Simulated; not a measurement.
## AgI: distorted cells

Theory: DFT PBE, scalar-relativistic, plane waves, PAW.

Settings: cutoff 420 eV, Γ-centred mesh 9×9×4 on the computed 4-atom cell, Gaussian smearing of 0.02 eV; no spin polarisation.

Reference cell:

```
CELL_PARAMETERS angstrom
4.58000 0.00000 0.00000
-2.29000 3.96640 0.00000
0.00000 0.00000 7.51000
ATOMIC_POSITIONS crystal
Ag 0.33333 0.66667 0.00000
Ag 0.66667 0.33333 0.50000
I 0.33333 0.66667 0.37500
I 0.66667 0.33333 0.87500
```

Each variant moves atoms of this cell by the vectors given, if any (Å), and then applies a symmetric strain (tensor components, Cartesian axes). The reference cell isn't relaxed at this level. Energies are per atom at zero smearing, counted from the lowest variant. Pressure is positive in compression.

1. strain (xx yy zz yz xz xy, %) -4.41 -4.41 1.59 0.00 0.00 0.00; moves: Ag1 (0.000, 0.000, -0.030); Ag2 (0.000, 0.000, -0.030); I3 (0.000, 0.000, 0.030); I4 (0.000, 0.000, 0.030)
2. strain (xx yy zz yz xz xy, %) 3.84 5.35 5.33 0.00 0.00 0.00; moves: Ag1 (0.000, 0.013, 0.059); Ag2 (0.000, -0.013, 0.059); I3 (0.000, 0.012, -0.059); I4 (0.000, -0.012, -0.059)
3. strain (xx yy zz yz xz xy, %) 4.49 4.49 2.99 0.00 0.00 0.00; moves: Ag1 (0.000, 0.000, 0.034); Ag2 (0.000, 0.000, -0.002); I3 (0.000, 0.000, -0.047); I4 (0.000, 0.000, 0.015)
4. strain (xx yy zz yz xz xy, %) 2.58 2.58 4.08 0.00 0.00 0.00; moves: Ag1 (0.000, 0.000, -0.100); Ag2 (0.000, 0.000, -0.100); I3 (0.000, 0.000, 0.100); I4 (0.000, 0.000, 0.100)

| result | ΔE (meV/atom) | P (GPa) | largest force (eV/Å) | gap on mesh (eV) |
| --- | --- | --- | --- | --- |
| A | 5.8 | -0.13 | 0.19 | 1.35 |
| B | 9.5 | -1.55 | 0.15 | 1.38 |
| C | 0.0 | -1.11 | 0.26 | 1.38 |
| D | 91.7 | 5.99 | 0.57 | 1.28 |

(1) Which variant gave which result?

Spin-orbit coupling is left out, which matters for the bands of heavy elements. An odd mesh misses points on the zone edge, so a gap read on it can be too wide.

Results:

(1) A is 4, B is 2, C is 3, D is 1. The pressure falls as the cell grows: from the smallest volume to the largest the variants are 1, 4, 3, 2.

Cost: 4 timed runs behind this (PBE single point; inputs of 4 atoms) needed 15 to 45 s of wall time each, on one thread (processor not recorded). The program was a development build.
